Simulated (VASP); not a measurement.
# A VASP study of BaTiO3 (PBEsol): structure first, properties next

How well does PBEsol reproduce what experiment finds for BaTiO3? The cell is relaxed first, and properties follow on it. The steps: relaxing cell and atoms (PBEsol), density, ELF and potential (PBEsol), bands along the symmetry lines (PBEsol), density of states (PBEsol), vibrations at Γ (PBEsol), response to an electric field (PBEsol), optical spectrum (PBEsol), band structure (PBEsol + SOC), bands along the symmetry lines (HSE06) and band structure (TB-mBJ). The start is a cell from a database of measured crystal structures.

Main program and level: VASP 6.6.1; PBEsol; plane waves and PAW (Ba_sv, Ti_sv, O), in the first sound run; inputs show where later runs differ.

**Measured values to reproduce.**

For BaTiO3, tetragonal perovskite (single powder grain about 600 x 600 x 300 nm on glass fibre, 300 K), “X-ray diffractometry for the structure determination of a submicrometre single powder grain” (2009, pmc:2678016) gives, by single-grain synchrotron X-ray diffraction: lattice constant a (a of tetragonal cell) 3.9905 ± 0.0013 Å [single submicrometre grain (600 x 600 x 300 nm), not a bulk crystal; possible size effect].

For BaTiO3, tetragonal perovskite (bulk crystal, 300 K), “Soft Modes and Local Structural Transitions in Pb-free Ba(Ti0.8Zr0.2)O3-x(Ba0.7Ca0.3)TiO3 (x = 0.5): Pressure- and Temperature-dependent Raman Studies” (2013, arxiv:1305.1373) gives, by Raman, 488 nm: Raman mode (narrow mode, interpreted as E (or coupled A1)) 512 cm⁻¹ [Lorentzian fit component of overlapping modes; tentative assignment; BTO sample not …].

The database entry behind the starting cell differs from later determinations by our own check (c/a about 0.6 % short), so it need not match the best structure at ambient conditions.

### Step 1. The structure

Before any relaxation, the start is as follows. Symmetry: P4mm, No. 99, tetragonal system. Conventional cell: a = 4.000 Å, b = 4.000 Å, c = 4.018 Å, α = 90.00°, β = 90.00°, γ = 90.00°. Nearest to Ba lie 12 O at 2.79 to 2.88 Å. Nearest to Ti lie 6 O at 1.89 to 2.13 Å. Nearest to O lie 2 Ti at 1.89 to 2.13 Å and 4 Ba at 2.83 Å. Nearest to O lie 2 Ti at 2.00 Å and 4 Ba at 2.79 to 2.88 Å. Farther neighbours and most contacts between anions are not listed.

### Step 2. Relaxing cell and atoms (PBEsol)

Properties are meant for the cell that this level of theory prefers, so cell and atoms are relaxed first (ISIF = 3) until forces and stress are small; EDIFFG sets the threshold. PBEsol restores the gradient expansion of exchange and is tuned for the cells of solids.

INCAR

```
SYSTEM = BaTiO3
PREC = Accurate
ENCUT = 520
EDIFF = 1E-06
NELM = 100
ISMEAR = 0
SIGMA = 0.05
LREAL = .FALSE.
ALGO = Normal
GGA = PS
NBANDS = 26
LORBIT = 11
LWAVE = .FALSE.
LCHARG = .FALSE.
KPAR = 4
IBRION = 2
NSW = 60
ISIF = 3
EDIFFG = -0.01
```

POSCAR

```
BaTiO3
1.0
    3.9998000000      0.0000000000      0.0000000000
    0.0000000000      3.9998000000      0.0000000000
    0.0000000000      0.0000000000      4.0180000000
Ba Ti O
1 1 3
Direct
    0.0000000000      0.0000000000      0.0000000000
    0.5000000000      0.5000000000      0.4900000000
    0.5000000000      0.5000000000      0.0190000000
    0.5000000000      0.0000000000      0.5170000000
    0.0000000000      0.5000000000      0.5170000000
```

KPOINTS

```
Automatic mesh
0
Gamma
6 6 6
0 0 0
```

Potentials, in the order of the species: Ba_sv, Ti_sv and O (PBE family, release 64).

Launch:

```console
$ mpirun -np 4 vasp_std
```

The program printed:

```text
[banner, memory and clock lines left out]
running    4 mpi-ranks, on    1 nodes
 distrk:  each k-point on    1 cores,    4 groups
 distr:  one band on    1 cores,    1 groups

 POSCAR found type information on POSCAR BaTiO
 POSCAR found :  3 types and       5 ions
|                                                                             |
|               ----> ADVICE to this user running VASP <----                  |
|                                                                             |
|     You enforced a specific xc type in the INCAR file but a different       |
|     [... a line on the potential file left out ...]
|     I HOPE YOU KNOW WHAT YOU ARE DOING!                                     |
|                                                                             |

 LDA part: xc-table for (Slater+PW92), standard interpolation
 POSCAR, INCAR and KPOINTS ok, starting setup
 FFT: planning ... GRIDC
 FFT: planning ... GRID_SOFT
 FFT: planning ... GRID
 WAVECAR not read
 entering main loop
       N       E                     dE             d eps       ncg     rms          rms(c)
DAV:   1     0.443573463066E+03    0.44357E+03   -0.21062E+04  2080   0.167E+03
DAV:   2    -0.317082700060E+01   -0.44674E+03   -0.43241E+03  2400   0.452E+02
DAV:   3    -0.500975512763E+02   -0.46927E+02   -0.46645E+02  2970   0.143E+02
DAV:   4    -0.521725313680E+02   -0.20750E+01   -0.20716E+01  3056   0.269E+01
DAV:   5    -0.522408778510E+02   -0.68346E-01   -0.68333E-01  2884   0.361E+00    0.227E+01
DAV:   6    -0.421730569023E+02    0.10068E+02   -0.60538E+01  3030   0.703E+01    0.982E+00
DAV:   7    -0.421552000204E+02    0.17857E-01   -0.10468E+01  2738   0.229E+01    0.660E+00
DAV:   8    -0.419805873491E+02    0.17461E+00   -0.10205E+00  2676   0.938E+00    0.264E+00
DAV:   9    -0.420003272783E+02   -0.19740E-01   -0.23758E-01  2746   0.311E+00    0.108E+00
DAV:  10    -0.419906845039E+02    0.96428E-02   -0.87781E-02  2728   0.248E+00    0.552E-01
DAV:  11    -0.419875892078E+02    0.30953E-02   -0.20841E-02  3188   0.119E+00    0.162E-01
DAV:  12    -0.419873043517E+02    0.28486E-03   -0.42116E-03  2678   0.648E-01    0.106E-01
DAV:  13    -0.419871822965E+02    0.12206E-03   -0.42238E-04  2716   0.173E-01    0.140E-02
DAV:  14    -0.419871842842E+02   -0.19878E-05   -0.52585E-05  2672   0.622E-02    0.193E-02
DAV:  15    -0.419871846043E+02   -0.32008E-06   -0.24111E-06  1864   0.122E-02
   1 F= -.41987185E+02 E0= -.41987185E+02  d E =-.419872E+02
 curvature:   0.00 expect dE= 0.000E+00 dE for cont linesearch  0.000E+00
 trial: gam= 0.00000 g(F)=  0.757E-02 g(S)=  0.203E-01 ort = 0.000E+00 (trialstep = 0.100E+01)
 search vector abs. value=  0.278E-01
 bond charge predicted
       N       E                     dE             d eps       ncg     rms          rms(c)
DAV:   1    -0.421249499880E+02   -0.13777E+00   -0.63529E+00  2364   0.245E+01    0.328E+00
DAV:   2    -0.420083997272E+02    0.11655E+00   -0.48442E-01  2508   0.594E+00    0.121E+00
DAV:   3    -0.419871678474E+02    0.21232E-01   -0.13517E-01  2396   0.231E+00    0.243E-01
DAV:   4    -0.419883812269E+02   -0.12134E-02   -0.24845E-02  2654   0.800E-01    0.250E-01
DAV:   5    -0.419887186550E+02   -0.33743E-03   -0.18622E-03  3050   0.358E-01    0.159E-01
DAV:   6    -0.419898030212E+02   -0.10844E-02   -0.19645E-03  2966   0.235E-01    0.922E-02
DAV:   7    -0.419900873328E+02   -0.28431E-03   -0.69673E-04  3122   0.160E-01    0.157E-02
DAV:   8    -0.419900955714E+02   -0.82385E-05   -0.46884E-05  2666   0.399E-02    0.105E-02
DAV:   9    -0.419900990743E+02   -0.35030E-05   -0.67456E-06  2836   0.173E-02    0.290E-03
DAV:  10    -0.419900991874E+02   -0.11308E-06   -0.11584E-06  1626   0.686E-03
   2 F= -.41990099E+02 E0= -.41990099E+02  d E =-.291458E-02
[... from here on, the cycles between the ionic steps are left out ...]
   3 F= -.41995063E+02 E0= -.41995063E+02  d E =-.787815E-02
   4 F= -.41997859E+02 E0= -.41997859E+02  d E =-.279603E-02
   5 F= -.41999297E+02 E0= -.41999297E+02  d E =-.423454E-02
   6 F= -.41999421E+02 E0= -.41999421E+02  d E =-.435823E-02
   7 F= -.42000386E+02 E0= -.42000386E+02  d E =-.964592E-03
   8 F= -.42000878E+02 E0= -.42000878E+02  d E =-.145656E-02
   9 F= -.42001252E+02 E0= -.42001252E+02  d E =-.374748E-03
  10 F= -.42001269E+02 E0= -.42001269E+02  d E =-.391917E-03
  11 F= -.42001528E+02 E0= -.42001528E+02  d E =-.259026E-03
  12 F= -.42001581E+02 E0= -.42001581E+02  d E =-.311123E-03
  13 F= -.42001581E+02 E0= -.42001581E+02  d E =-.311736E-03
  14 F= -.42001569E+02 E0= -.42001569E+02  d E =-.299124E-03
  15 F= -.42001581E+02 E0= -.42001581E+02  d E =-.311693E-03
  16 F= -.42001582E+02 E0= -.42001582E+02  d E =-.312143E-03
 curvature:  -0.38 expect dE=-0.234E-04 dE for cont linesearch -0.349E-06
 ZBRENT: accuracy reached
 trial: gam= 0.03260 g(F)=  0.377E-04 g(S)=  0.232E-04 ort = 0.271E-04 (trialstep = 0.110E+01)
 search vector abs. value=  0.634E-04
 bond charge predicted
       N       E                     dE             d eps       ncg     rms          rms(c)
DAV:   1    -0.420017622214E+02   -0.18045E-03   -0.17815E-02  2334   0.104E+00    0.998E-02
DAV:   2    -0.420016457467E+02    0.11647E-03   -0.75963E-04  2458   0.252E-01    0.443E-02
DAV:   3    -0.420016208838E+02    0.24863E-04   -0.18441E-04  2802   0.876E-02    0.210E-02
DAV:   4    -0.420016137875E+02    0.70964E-05   -0.39269E-05  3206   0.556E-02    0.118E-02
DAV:   5    -0.420016137197E+02    0.67794E-07   -0.57161E-06  2614   0.182E-02
  17 F= -.42001614E+02 E0= -.42001614E+02  d E =-.321075E-04
 trial-energy change:   -0.000032  1 .order   -0.000041   -0.000068   -0.000014
 step:   1.3803(harm=  1.3803)  dis= 0.00172  next Energy=   -42.001624 (dE=-0.426E-04)
 reached required accuracy - stopping structural energy minimisation
```

Elapsed: 2.2 min, on 4 MPI ranks of Intel Xeon Platinum 8259CL at 2.50GHz (Skylake/Cascade Lake), shared host; peak memory 0.92 GiB.

Lines that name or quote the potential files are left out of all logs, and their timing lines are given in words.

OUTCAR, selected parts (step 2):

```text
ion  position               nearest neighbor table
   1  0.000  0.000  0.000-   4 2.79   5 2.79   5 2.79   4 2.79   3 2.83   3 2.83   3 2.83   3 2.83
                             4 2.88   5 2.88   5 2.88   4 2.88   2 3.45   2 3.45   2 3.45   2 3.45
   2  0.500  0.500  0.490-   3 1.89   4 2.00   5 2.00   4 2.00   5 2.00   3 2.13   1 3.45   1 3.45
                             1 3.45   1 3.45   1 3.49   1 3.49   1 3.49   1 3.49
   3  0.500  0.500  0.019-   2 1.89   2 2.13   1 2.83   1 2.83   1 2.83   1 2.83
   4  0.500  0.000  0.517-   2 2.00   2 2.00   1 2.79   1 2.79   1 2.88   1 2.88
   5  0.000  0.500  0.517-   2 2.00   2 2.00   1 2.79   1 2.79   1 2.88   1 2.88

  LATTYP: Found a simple tetragonal cell.
 ALAT       =     3.9998000000
 C/A-ratio  =     1.0045502275

 Subroutine GETGRP returns: Found  8 space group operations
 (whereof  8 operations were pure point group operations)

The static configuration has the point symmetry C_4v.

 Found     40 irreducible k-points:

   k-points           NKPTS =     40   k-points in BZ     NKDIM =     40   number of bands    NBANDS=     26

   dimension x,y,z NGX =    30 NGY =   30 NGZ =   30
   dimension x,y,z NGXF=    60 NGYF=   60 NGZF=   60

   ENCUT  =  520.0 eV  38.22 Ry    6.18 a.u.   7.44  7.44  7.47*2*pi/ulx,y,z

   NELECT =      40.0000    total number of electrons

 k-points in reciprocal lattice and weights: Automatic mesh
   0.00000000  0.00000000  0.00000000       0.005
   0.16666667  0.00000000  0.00000000       0.019
   0.33333333  0.00000000  0.00000000       0.019
   0.50000000  0.00000000  0.00000000       0.009
   0.16666667  0.16666667  0.00000000       0.019
   0.33333333  0.16666667  0.00000000       0.037
   0.50000000  0.16666667  0.00000000       0.019
   0.33333333  0.33333333  0.00000000       0.019
   0.50000000  0.33333333  0.00000000       0.019
[...]
0.50000000  0.33333333  0.50000000       0.019
   0.50000000  0.50000000  0.50000000       0.005

 average (electrostatic) potential at core
       1 -32.7803       2 -76.5780       3 -69.8328       4 -69.6369       5 -69.6369

 E-fermi :   4.1166

 k-point     1 :       0.0000    0.0000    0.0000
  band No.  band energies     occupation
    ...
     16       2.3397      2.00000
     17       2.5457      2.00000
     18       3.2639      2.00000
     19       3.3794      2.00000
     20       3.3794      2.00000
     21       5.5721      0.00000
     22       5.9749      0.00000
     23       5.9749      0.00000
     24       7.9517      0.00000
     25       8.0639      0.00000
    ...

 k-point     2 :       0.1667    0.0000    0.0000
  band No.  band energies     occupation
    ...
     16       2.1182      2.00000
     17       2.3842      2.00000
     18       2.8263      2.00000
     19       3.1098      2.00000
     20       3.2402      2.00000
     21       5.9777      0.00000
     22       6.1363      0.00000
     23       6.2249      0.00000
     24       8.0345      0.00000
     25       8.6444      0.00000
    ...

 k-point     3 :       0.3333    0.0000    0.0000
  band No.  band energies     occupation
    ...
     16       1.8883      2.00000
     17       1.9773      2.00000
     18       2.2176      2.00000
     19       2.7336      2.00000
     20       2.8996      2.00000
     21       6.0597      0.00000
     22       6.9831      0.00000
     23       6.9975      0.00000
     24       8.0211      0.00000
     25       9.4425      0.00000
    ...

  Total        0.0032107      0.0032107     -0.0110091      0.0000000      0.0000000      0.0000000
  in kB        0.0802964      0.0802964     -0.2753287      0.0000000      0.0000000      0.0000000
  external PRESSURE =      -0.0382453 kB  Pullay stress =       0.0000000 kB

  energy-cutoff  :      520.00
  volume of cell :       64.06
      direct lattice vectors                 reciprocal lattice vectors
     3.968206715  0.000000000  0.000000000     0.252003001  0.000000000  0.000000000
     0.000000000  3.968206715 -0.000000000     0.000000000  0.252003001 -0.000000000
     0.000000000  0.000000000  4.068384146     0.000000000  0.000000000  0.245797831

 POSITION                                       TOTAL-FORCE (eV/Angst)
 -----------------------------------------------------------------------------------
      0.00000      0.00000      4.06218         0.000000     -0.000000     -0.003458
      1.98410      1.98410      1.95982         0.000000      0.000000      0.000916
      1.98410      1.98410      0.11880         0.000000      0.000000      0.005971
      1.98410      0.00000      2.10255         0.000000     -0.000000     -0.001714
      0.00000      1.98410      2.10255        -0.000000     -0.000000     -0.001714
 -----------------------------------------------------------------------------------
    total drift:                                0.000000      0.000000      0.000188

  FREE ENERGIE OF THE ION-ELECTRON SYSTEM (eV)
  ---------------------------------------------------
  free  energy   TOTEN  =       -42.0016137197 eV

  energy  without entropy=      -42.0016137197  energy(sigma->0) =      -42.00161372

 reached required accuracy - stopping structural energy minimisation

 total charge
# of ion       s       p       d       tot
------------------------------------------
    1        2.003   5.634   0.339   7.975
    2        2.223   6.283   1.771  10.277
    3        1.564   3.449   0.000   5.013
    4        1.559   3.452   0.000   5.011
    5        1.559   3.452   0.000   5.011
--------------------------------------------------
tot          8.907  22.271   2.110  33.287

[... 3 further parts left out ...]
```

The gap is read on the k-mesh alone, so it is an upper bound where the band edges lie off the mesh. Harder data sets than Ba_sv exist (the GW ones), and pressures, volumes and forces can shift noticeably with them. The PAW data sets were made with PBE, which is usual practice but a small mismatch for other functionals. The run keeps the 8 symmetry operations of its start, so it cannot find a distortion of lower symmetry.

The steps of the relaxation:

```
step  energy less that of the first step (eV)  largest force (eV/Å)  pressure (GPa)  volume (Å³)
   1                                   0.0000                0.3240           -2.04        64.28
   2                                  -0.0029                0.0379            2.57        62.77
   3                                  -0.0079                0.1462            0.49        63.43
   4                                  -0.0107                0.0854            0.33        63.57
   5                                  -0.0121                0.0957            0.10        63.83
   6                                  -0.0122                0.0940            0.11        63.78
   7                                  -0.0132                0.0557           -0.09        63.91
   8                                  -0.0137                0.0651           -0.35        64.08
   9                                  -0.0141                0.0540            0.24        63.92
  10                                  -0.0141                0.0551            0.17        63.95
  11                                  -0.0143                0.0267            0.09        63.99
  12                                  -0.0144                0.0254            0.04        64.02
  13                                  -0.0144                0.0246            0.03        64.02
  14                                  -0.0144                0.0206            0.05        64.00
  15                                  -0.0144                0.0242            0.05        64.02
  16                                  -0.0144                0.0246            0.05        64.02
  17                                  -0.0144                0.0060            0.00        64.06
```

```
conventional cell, symmetrised  before  after  change
                         a (Å)   4.000  3.968  -0.8 %
                         b (Å)   4.000  3.968  -0.8 %
                         c (Å)   4.018  4.068  +1.3 %
              volume (Å³/atom)   12.86  12.81  -0.3 %
```

The atoms that moved most (Å, as changes of fractional coordinates times the final cell):

```
atom     dx     dy      dz  length
  O3  0.000  0.000   0.041   0.041
 Ti2  0.000  0.000  -0.034   0.034
 Ba1  0.000  0.000  -0.006   0.006
```

The relaxed structure:

```xyz
5
Lattice="3.9682 0.0000 0.0000 0.0000 3.9682 0.0000 0.0000 0.0000 4.0684" Properties=species:S:1:pos:R:3 pbc="T T T"
Ba    0.0000    0.0000   -0.0062
Ti    1.9841    1.9841    1.9598
O     1.9841    1.9841    0.1188
O     1.9841    0.0000    2.1026
O     0.0000    1.9841    2.1026
```

This step gave:

| Property | Result |
| --- | --- |
| electrons | 40 |
| bands | 26 |
| irreducible k-points | 40 |
| symmetry operations | 8 |
| free energy (TOTEN) | -42.00 eV |
| Fermi energy | 4.117 eV |
| pressure | -0.003825 GPa |
| metallic | no |
| valence top at k | 0.5, 0.5, 0.5 |
| conduction bottom at k | 0, 0, 0 |
| least direct gap at k | 0, 0, 0 |
| SCF cycles over all ionic steps | 113 |
| gap on the k-mesh | 1.761 eV |
| least direct gap on the k-mesh | 2.193 eV |

It ends with a largest force of 0.006 eV/Å and a pressure of 0.00 GPa. The volume lies -0.3 % from that of the database's start, which holds the thermal and zero-point expansion of its experiment.

(Part 1 of 8 ends here.)

[Lines on the potential files, build, host, timing and source positions are cut from VASP's logs without a mark.]

[Logs are printed without paths, hosts, clocks, repeated set-up lines and the standing remarks that a program may print on its own settings, such as how far it seeks lower states.]

[Hosts, paths, dates, database ids (printed as entryN), source tags and the programs' standing remarks are cut or masked in the printed files.]

[A measured line is paired with the nearest computed mode of its activity, which favours agreement.]

[In band tables of VASP the shares of atoms and orbitals are scaled to a sum of 1 inside the atoms' spheres.]
